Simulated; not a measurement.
# NbPd3: equation of state, part 2 of 2

Aim: scale the cell of NbPd3 up and down at fixed shape and fractional positions, and get the equilibrium volume and bulk modulus with LAPW, PAW and all-electron datasets made for the crystal.

DFT LDA; a database cell (COD). «Crystal datasets» are all-electron PAW datasets made for this crystal. The steps go on from the part before.

### Step 9. Volume × 1.02, PAW

File input.yaml:

```yaml
crystal:
  lattice:
    - [-1.947814943, 1.947814943, 4.006358384]
    - [1.947814943, -1.947814943, 4.006358384]
    - [1.947814943, 1.947814943, -4.006358384]
  atoms:
    - { symbol: Nb, position: [0.0, 0.0, 0.0] }
    - { symbol: Pd, position: [0.75, 0.25, 0.5] }
    - { symbol: Pd, position: [0.25, 0.75, 0.5] }
    - { symbol: Pd, position: [0.5, 0.5, 0.0] }
kpoints:
  mp_grid: { grid: [15, 15, 15] }
scf:
  occupations: { method: fermi_dirac, width: 0.03 }
hamiltonian:
  xc: lda
  pseudopotentials: { kind: paw }
output:
  forces: true
  stress: true
  eigenvalues: true
  efg: { contact_densities: true }
  write_density: true
  write_potential: true
  elf: true
  volumetric_format: npy
```

Command:

```console
> dft run input.yaml --threads 1 --pin off --max-ram 4096MiB --backend cpu --events-out ev --progress --plain --runs-dir out
```

The log of the run, cut to the lines that bear on the results:

```text
Nb, Pd: output.efg is read without spin–orbit coupling, which moves field gradients at and beside such atoms by some per cent and up to a factor of two; PAW files take it under magnetization.noncollinear and magnetization.spin_orbit
[...]
Pseudopotentials: kind: paw
Pseudopotential: Nb, paw, valence charge 13, recommended cutoff 420 eV (normal)
Pseudopotential: Pd, paw, valence charge 18, recommended cutoff 420 eV (normal)
Functional definition: SPW92
[...]
Crystal: 4 atoms, lattice volume = 60.800 Å³
Basis set: ecut = 420 eV, 1185 PW (Γ)
Bands: 41, of which v1, the nominal top of the filled ones, is band 34 counted from 1 (33 counted from 0)
Symmetry: 16 space group operations
Space group: I4/mmm (ITA 139), of the structure as read, at distance tolerance 3.9e-5 Å
k-points: 288 of 3375
[...]
--- Stress (GPa, compression-positive) ---
       -8.561210       0.000000      -0.000000
        0.000000      -8.561210      -0.000000
        0.000000      -0.000000      -8.753607
  P = ⅓ Tr σ = -8.6253 GPa (-86.253 kbar)
--- PAW observables at the nuclei: V_zz in 10²¹ V/m², potentials from the cell's mean, atoms counted from 1 ---
  atom   1  Nb V_zz =    -2.123687   η = 0.0000   by run symmetry: allowed
            electrostatic potential = -6145.826817 V   contact ρ = 538588.093974 e/Å³
  atom   2  Pd V_zz =    +1.534217   η = 0.0000   by run symmetry: allowed
            electrostatic potential = -7255.814509 V   contact ρ = 862115.354150 e/Å³
  atom   3  Pd V_zz =    +1.534217   η = 0.0000   by run symmetry: allowed
            electrostatic potential = -7255.814509 V   contact ρ = 862115.354150 e/Å³
  atom   4  Pd V_zz =   -11.276834   η = 0.0000   by run symmetry: allowed
            electrostatic potential = -7255.874909 V   contact ρ = 862122.151264 e/Å³
--- Band table (eV; the first three rows and the last of 288) ---
[...]
```

Run time: 40 s. Hardware: 1 thread of AMD EPYC 7R43 (Zen 3), shared host; peak memory 0.78 GiB.

Result: pressure -8.63 GPa; no gap; Vzz Nb1 -2.12 (η = 0.00), Pd2 1.53 (η = 0.00), Pd4 -11.28 (η = 0.00) (10²¹ V/m²).

### Step 10. Volume × 1.02, crystal datasets

Changes to input.yaml since step 9:

```diff
@@ -16,3 +16,3 @@
   xc: lda
-  pseudopotentials: { kind: paw }
+  pseudopotentials: { kind: all_electron, datasets: crystal }
 output:
@@ -22,5 +22 @@
   efg: { contact_densities: true }
-  write_density: true
-  write_potential: true
-  elf: true
-  volumetric_format: npy
```

Command:

```console
> dft run input.yaml --threads 1 --pin off --max-ram 4096MiB --backend cpu --events-out ev --progress --plain --runs-dir out
```

The log of the run, cut to the lines that bear on the results:

```text
[...]
Nb, Pd: output.efg is read without spin–orbit coupling, which moves field gradients at and beside such atoms by some per cent and up to a factor of two; PAW files take it under magnetization.noncollinear and magnetization.spin_orbit
[...]
[... 1 set-up line as earlier in the session ...]
Pseudopotential: Nb, paw, valence charge 13, recommended cutoff 260 eV (normal), Koelling and Harmon's equation, gaussian nucleus
Pseudopotential: Pd, paw, valence charge 18, recommended cutoff 260 eV (normal), Koelling and Harmon's equation, gaussian nucleus
[... 1 set-up line as earlier in the session ...]
[...]
Crystal: 4 atoms, lattice volume = 60.800 Å³
Basis set: ecut = 260 eV, 583 PW (Γ)
Bands: 41, of which v1, the nominal top of the filled ones, is band 34 counted from 1 (33 counted from 0)
[... 2 set-up lines as earlier in the session ...]
[...]
--- Stress (GPa, compression-positive) ---
       -8.566247       0.000000       0.000000
        0.000000      -8.566247       0.000000
        0.000000       0.000000      -8.754131
  P = ⅓ Tr σ = -8.6289 GPa (-86.289 kbar)
--- PAW observables at the nuclei: V_zz in 10²¹ V/m², potentials from the cell's mean, atoms counted from 1 ---
  atom   1  Nb V_zz =    -2.174206   η = 0.0000   by run symmetry: allowed
            electrostatic potential = -6141.819447 V   contact ρ = 538637.116639 e/Å³
  atom   2  Pd V_zz =    +1.511334   η = 0.0000   by run symmetry: allowed
            electrostatic potential = -7251.780924 V   contact ρ = 862105.832437 e/Å³
  atom   3  Pd V_zz =    +1.511334   η = 0.0000   by run symmetry: allowed
            electrostatic potential = -7251.780924 V   contact ρ = 862105.832437 e/Å³
  atom   4  Pd V_zz =   -11.324057   η = 0.0000   by run symmetry: allowed
            electrostatic potential = -7251.830787 V   contact ρ = 862112.711278 e/Å³
--- Band table (eV; the first three rows and the last of 288) ---
[...]
```

Run time: 3.2 min. Hardware: 1 thread of AMD EPYC 7R43 (Zen 3), shared host; peak memory 2.2 GiB.

Read from it: pressure -8.63 GPa; no gap; Vzz Nb1 -2.17 (η = 0.00), Pd2 1.51 (η = 0.00), Pd4 -11.32 (η = 0.00) (10²¹ V/m²).

### Step 11. Volume × 1.06, LAPW

File input.yaml:

```yaml
crystal:
  lattice:
    - [-1.9729508114, 1.9729508114, 4.0580590332]
    - [1.9729508114, -1.9729508114, 4.0580590332]
    - [1.9729508114, 1.9729508114, -4.0580590332]
  atoms:
    - { symbol: Nb, position: [0.0, 0.0, 0.0] }
    - { symbol: Pd, position: [0.75, 0.25, 0.5] }
    - { symbol: Pd, position: [0.25, 0.75, 0.5] }
    - { symbol: Pd, position: [0.5, 0.5, 0.0] }
kpoints:
  mp_grid: { grid: [15, 15, 15] }
  band_path:
    path:
      - [0.0, 0.0, 0.0]
      - [0.0, 0.0, 0.5]
      - [0.25, 0.25, 0.25]
      - [0.0, 0.5, 0.0]
      - [0.0, 0.0, 0.0]
      - [0.5, 0.5, -0.5]
      - [0.309092968, 0.690907032, -0.309092968]
      - [-0.309092968, 0.309092968, 0.309092968]
      - [0.0, 0.0, 0.0]
    npoints: 5
scf:
  occupations: { method: fermi_dirac, width: 0.03 }
hamiltonian:
  xc: lda
  pseudopotentials: { kind: all_electron, lapw: { basis_error: 0.0005 } }
output:
  forces: true
  stress: true
  eigenvalues: true
```

Command:

```console
> dft run input.yaml --threads 1 --pin off --max-ram 4096MiB --backend cpu --events-out ev --progress --plain --runs-dir out
```

The log of the run, cut to the lines that bear on the results:

```text
LAPW: plane waves up to 8.530 Å⁻¹, error target 5.0e-4 eV per atom; small_component_spin mean_spin; Nb in spheres of 1.395 Å, 29 of its electrons in bands, Dirac shells []; Pd in spheres of 1.395 Å, 28 of its electrons in bands, Dirac shells []
[...]
[... 4 set-up lines as earlier in the session ...]
[...]
Crystal: 4 atoms, lattice volume = 63.185 Å³
Basis set: ecut = 277.2319824797752 eV, 679 PW (Γ), FFT grids on a1+a3, a2+a3, a3, exchange–correlation at level 2
Bands: 68, of which v1, the nominal top of the filled ones, is band 57 counted from 1 (56 counted from 0)
[... 1 set-up line as earlier in the session ...]
[...]
SCF iter  12: F=-515373.549869 eV  HF=-515373.549869 eV  |F-HF|=1.35e-8  |Δ(HF+E_count)|=   9.03e-8  Δρ=4.86e-6  dr2=1.77e-8  ethr=2.68e-10  ⟨swp⟩=2.0  Hψ=56951  notcnv=0
[...]
NSCF: frozen V_eff on 41 k-points
SCF converged after 12 iterations
Free energy (F): -515373.549869 eV
[...]
E sigma→0 (E₀):  -515373.546784 eV
Entropy (-TS):   -0.006171 eV (-1.543 meV/atom)
Fermi energy:    20.989102 eV
[...]
--- Forces (eV/Å), atoms counted from 1 ---
  atom   1  Nb     0.00000000     0.00000000     0.00000000
  atom   2  Pd     0.00000000     0.00000000     0.00000000
  atom   3  Pd    -0.00000000     0.00000000     0.00000000
  atom   4  Pd    -0.00000000     0.00000000     0.00000000
[...]
--- Stress (GPa, compression-positive) ---
      -15.620630       0.000000      -0.000000
        0.000000     -15.620630      -0.000000
       -0.000000      -0.000000     -15.731410
  P = ⅓ Tr σ = -15.6576 GPa (-156.576 kbar)
--- Band table (eV; the first three rows and the last of 288) ---
[...]
```

Run time: 8.1 min. Hardware: 1 thread of AMD EPYC 7R43 (Zen 3), shared host; peak memory 3 GiB.

This run gives: pressure -15.66 GPa; no gap.

### Step 12. Volume × 1.06, PAW

File input.yaml:

```yaml
crystal:
  lattice:
    - [-1.9729508114, 1.9729508114, 4.0580590332]
    - [1.9729508114, -1.9729508114, 4.0580590332]
    - [1.9729508114, 1.9729508114, -4.0580590332]
  atoms:
    - { symbol: Nb, position: [0.0, 0.0, 0.0] }
    - { symbol: Pd, position: [0.75, 0.25, 0.5] }
    - { symbol: Pd, position: [0.25, 0.75, 0.5] }
    - { symbol: Pd, position: [0.5, 0.5, 0.0] }
kpoints:
  mp_grid: { grid: [15, 15, 15] }
scf:
  occupations: { method: fermi_dirac, width: 0.03 }
hamiltonian:
  xc: lda
  pseudopotentials: { kind: paw }
output:
  forces: true
  stress: true
  eigenvalues: true
  efg: { contact_densities: true }
```

Command:

```console
> dft run input.yaml --threads 1 --pin off --max-ram 4096MiB --backend cpu --events-out ev --progress --plain --runs-dir out
```

The log of the run, cut to the lines that bear on the results:

```text
Nb, Pd: output.efg is read without spin–orbit coupling, which moves field gradients at and beside such atoms by some per cent and up to a factor of two; PAW files take it under magnetization.noncollinear and magnetization.spin_orbit
[...]
[... 4 set-up lines as earlier in the session ...]
[...]
Crystal: 4 atoms, lattice volume = 63.185 Å³
Basis set: ecut = 420 eV, 1233 PW (Γ)
Bands: 41, of which v1, the nominal top of the filled ones, is band 34 counted from 1 (33 counted from 0)
[... 1 set-up line as earlier in the session ...]
Space group: I4/mmm (ITA 139), of the structure as read, at distance tolerance 4.0e-5 Å
k-points: 288 of 3375
[...]
--- Stress (GPa, compression-positive) ---
      -15.603857       0.000000       0.000000
        0.000000     -15.603857      -0.000000
        0.000000       0.000000     -15.719675
  P = ⅓ Tr σ = -15.6425 GPa (-156.425 kbar)
--- PAW observables at the nuclei: V_zz in 10²¹ V/m², potentials from the cell's mean, atoms counted from 1 ---
  atom   1  Nb V_zz =    -2.001605   η = 0.0000   by run symmetry: allowed
            electrostatic potential = -6144.641063 V   contact ρ = 538586.710787 e/Å³
  atom   2  Pd V_zz =    +1.449562   η = 0.0000   by run symmetry: allowed
            electrostatic potential = -7254.829993 V   contact ρ = 862111.600351 e/Å³
  atom   3  Pd V_zz =    +1.449562   η = 0.0000   by run symmetry: allowed
            electrostatic potential = -7254.829993 V   contact ρ = 862111.600351 e/Å³
  atom   4  Pd V_zz =   -10.855944   η = 0.0000   by run symmetry: allowed
            electrostatic potential = -7254.892833 V   contact ρ = 862118.215695 e/Å³
--- Band table (eV; the first three rows and the last of 288) ---
[...]
```

Run time: 30 s. Hardware: 1 thread of AMD EPYC 7R43 (Zen 3), shared host; peak memory 0.81 GiB.

This run gives: pressure -15.64 GPa; no gap; Vzz Nb1 -2.00 (η = 0.00), Pd2 1.45 (η = 0.00), Pd4 -10.86 (η = 0.00) (10²¹ V/m²).

### Step 13. Volume × 1.06, crystal datasets

Changes to input.yaml since step 12:

```diff
@@ -16,3 +16,3 @@
   xc: lda
-  pseudopotentials: { kind: paw }
+  pseudopotentials: { kind: all_electron, datasets: crystal }
 output:
```

Command:

```console
> dft run input.yaml --threads 1 --pin off --max-ram 4096MiB --backend cpu --events-out ev --progress --plain --runs-dir out
```

The log of the run, cut to the lines that bear on the results:

```text
[...]
Nb, Pd: output.efg is read without spin–orbit coupling, which moves field gradients at and beside such atoms by some per cent and up to a factor of two; PAW files take it under magnetization.noncollinear and magnetization.spin_orbit
[...]
[... 4 set-up lines as earlier in the session ...]
[...]
Crystal: 4 atoms, lattice volume = 63.185 Å³
Basis set: ecut = 260 eV, 591 PW (Γ)
Bands: 41, of which v1, the nominal top of the filled ones, is band 34 counted from 1 (33 counted from 0)
[... 2 set-up lines as earlier in the session ...]
[...]
--- Stress (GPa, compression-positive) ---
      -15.620857       0.000000       0.000000
        0.000000     -15.620857       0.000000
       -0.000000      -0.000000     -15.731890
  P = ⅓ Tr σ = -15.6579 GPa (-156.579 kbar)
--- PAW observables at the nuclei: V_zz in 10²¹ V/m², potentials from the cell's mean, atoms counted from 1 ---
  atom   1  Nb V_zz =    -2.048877   η = 0.0000   by run symmetry: allowed
            electrostatic potential = -6140.646712 V   contact ρ = 538635.755759 e/Å³
  atom   2  Pd V_zz =    +1.434926   η = 0.0000   by run symmetry: allowed
            electrostatic potential = -7250.803778 V   contact ρ = 862102.138985 e/Å³
  atom   3  Pd V_zz =    +1.434926   η = 0.0000   by run symmetry: allowed
            electrostatic potential = -7250.803778 V   contact ρ = 862102.138985 e/Å³
  atom   4  Pd V_zz =   -10.914956   η = 0.0000   by run symmetry: allowed
            electrostatic potential = -7250.856039 V   contact ρ = 862108.806561 e/Å³
--- Band table (eV; the first three rows and the last of 288) ---
[...]
```

Wall time 3.2 min (1 thread of AMD EPYC 7R43 (Zen 3), shared host); peak memory 2.2 GiB.

Result: pressure -15.66 GPa; no gap; Vzz Nb1 -2.05 (η = 0.00), Pd2 1.43 (η = 0.00), Pd4 -10.91 (η = 0.00) (10²¹ V/m²).

### Step 14. The equation of state

```
          method  volume (Å³/atom)  F above the lowest (meV/atom)  pressure (GPa)  Vzz Nb1 (10²¹ V/m²)  Vzz Pd2 (10²¹ V/m²)  Vzz Pd4 (10²¹ V/m²)
            LAPW            14.306                            4.8            5.74                    –                    –                    –
            LAPW            14.753                            0.0           -2.09                    –                    –                    –
            LAPW            15.200                           15.2           -8.63                    –                    –                    –
            LAPW            15.796                           61.0          -15.66                    –                    –                    –
             PAW            14.306                            4.7            5.72                -2.33                 1.70               -12.00
             PAW            14.753                            0.0           -2.11                -2.22                 1.61               -11.62
             PAW            15.200                           15.3           -8.63                -2.12                 1.53               -11.28
             PAW            15.796                           60.9          -15.64                -2.00                 1.45               -10.86
crystal datasets            14.306                              –            5.74                -2.39                 1.67               -12.04
crystal datasets            14.753                              –           -2.10                -2.28                 1.58               -11.66
crystal datasets            15.200                              –           -8.63                -2.17                 1.51               -11.32
crystal datasets            15.796                              –          -15.66                -2.05                 1.43               -10.91
```

### Step 15. Results

The summary covers parts 1 to 2.

| quantity | value |
| --- | --- |
| equilibrium volume (LAPW) | 14.625 Å³/atom |
| bulk modulus (LAPW) | 246 GPa |
| its pressure derivative (LAPW) | 5.0 |
| equilibrium volume (PAW) | 14.624 Å³/atom |
| bulk modulus (PAW) | 246 GPa |
| its pressure derivative (PAW) | 5.0 |
| equilibrium volume (crystal datasets) | 14.625 Å³/atom |
| bulk modulus (crystal datasets) | 246 GPa |
| its pressure derivative (crystal datasets) | 5.0 |

**Reading.** By LAPW, the pressure vanishes at 14.63 Å³/atom (-1.9 % from the starting cell) and the bulk modulus there is 246 GPa (Birch-Murnaghan, third order). Shape and positions are held, so a fully relaxed modulus can be lower. PAW's volume lies less than 0.01 % and its modulus -0.2 % from LAPW's. No thermal or zero-point expansion is included.
